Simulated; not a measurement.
## Hf3N2: iterations to self-consistency

Method: DFT PBEsol, scalar-relativistic, plane waves, PAW.

```yaml
crystal:
  lattice:
    - [1.59403, 0.92031, 7.96528]
    - [-1.59403, 0.92031, 7.96528]
    - [0.00000, -1.84063, 7.96528]
  atoms:
    - { symbol: Hf, position: [0.99907, 0.99907, 0.99907] }
    - { symbol: Hf, position: [0.77692, 0.77692, 0.77692] }
    - { symbol: Hf, position: [0.22289, 0.22289, 0.22289] }
    - { symbol: N, position: [0.38752, 0.38752, 0.38752] }
    - { symbol: N, position: [0.50250, 0.50250, 0.50250] }
```

- plane-wave cutoff: 420 eV
- Γ-centred k-mesh: 12×12×12
- occupation rule: Gaussian smearing, 0.1 eV
- spin treatment: unpolarised

Each run starts from superposed atomic densities and uses the program's default quasi-Newton mixer with a history of 8 with its automatic preconditioner, at most 120 iterations and the default threshold on the density residual; only the mixing step differs.

```csv
mixing step,iterations,converged,"density residual (eV) at iterations 1, 3, 5"
0.02,12,yes,14 0.45 0.007
0.2,12,yes,14 0.38 0.0051
0.4,11,yes,14 0.33 0.003
0.8,11,yes,14 0.29 0.0023
1,11,yes,14 0.3 0.0021
```

Cost: 5 runs of about 7.4 core-minutes in all, on Arm Neoverse V2 (shared hosts).